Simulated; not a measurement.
**CsH (Fm-3m): G0W0 against its settings**

A 2-atom cell of CsH started from a crystallographic database with hydrogen sites as listed, relaxed with r2SCAN; one-shot G0W0 without spin-orbit coupling. (Simulation; spin polarisation is off.)

```cif
data_structure
_symmetry_space_group_name_H-M 'Fm-3m'
_symmetry_Int_Tables_number 225
_cell_length_a 6.3784
_cell_length_b 6.3784
_cell_length_c 6.3784
_cell_angle_alpha 90.000
_cell_angle_beta 90.000
_cell_angle_gamma 90.000
_cell_volume 259.50
loop_
_atom_site_label
_atom_site_type_symbol
_atom_site_symmetry_multiplicity
_atom_site_Wyckoff_symbol
_atom_site_fract_x
_atom_site_fract_y
_atom_site_fract_z
_atom_site_occupancy
Cs1 Cs 4 a 0.00000 0.00000 0.00000 1
H1 H 4 b 0.50000 0.00000 0.00000 1
```

Gaps are read over the mesh points alone. G0W0 values are finite-basis, finite-mesh values.

| start | potentials | frequency model | mesh | empty bands | screening cutoff (eV) | Kohn-Sham gap (eV) | G0W0 gap (eV) |
| --- | --- | --- | --- | --- | --- | --- | --- |
| PBE | PAW | contour deformation | 4×4×4 | 147 | 100 | 2.33 | 4.14 |
| PBE | PAW | contour deformation | 4×4×4 | 355 | 180 | 2.33 | 4.22 |
| PBE | PAW | contour deformation | 4×4×4 | 690 | 260 | 2.33 | 4.24 |
| HSE06 | PAW | contour deformation | 4×4×4 | 355 | 180 | 3.26 | 4.84 |
| r2SCAN | PAW | contour deformation | 4×4×4 | 355 | 180 | 2.68 | 4.51 |
| PBE0 | PAW | contour deformation | 4×4×4 | 355 | 180 | 3.97 | 5.11 |
| PBE | PAW | Godby-Needs pole | 4×4×4 | 355 | 180 | 2.33 | 4.34 |
| PBE | PAW | contour deformation | 6×6×6 | 105 | 80 | 2.33 | 4.12 |
| PBE | norm-conserving | contour deformation | 4×4×4 | 355 | 180 | 2.33 | 4.21 |

Over the mesh points the PBE gap of 2.33 eV becomes a quasiparticle gap of 4.24 eV (direct at L), a change of +1.91 eV. Renormalisation factors Z lie between 0.72 and 0.82.

Raising bands and cutoff together moves the gap by +0.08 eV (100 to 180 eV), then +0.02 eV (180 to 260 eV); the last step is small, which bounds nothing strictly. Starting from HSE06 (3.26 eV against PBE's 2.33 eV) gives 4.84 eV, +0.62 eV from G0W0@PBE at the same screening cutoff. Starting from r2SCAN (2.68 eV against PBE's 2.33 eV) gives 4.51 eV, +0.29 eV from G0W0@PBE at the same screening cutoff. Starting from PBE0 (3.97 eV against PBE's 2.33 eV) gives 5.11 eV, +0.89 eV from G0W0@PBE at the same screening cutoff. The Godby-Needs plasmon pole differs from contour deformation by +0.12 eV. Norm-conserving potentials (wave cutoff 980 eV against 420 eV) shift the quasiparticle gap by -0.01 eV and the PBE gap by 0.00 eV. r2SCAN runs take a wave cutoff of 500 eV.

Timing: 9 timed runs behind this (inputs of 2 atoms) took 12 to 37 s of wall time each (median 24 s), on one NVIDIA H100 GPU, with 2 threads of AMD EPYC 7R13 (Zen 3). The hosts were shared with other jobs. The program was a development build.
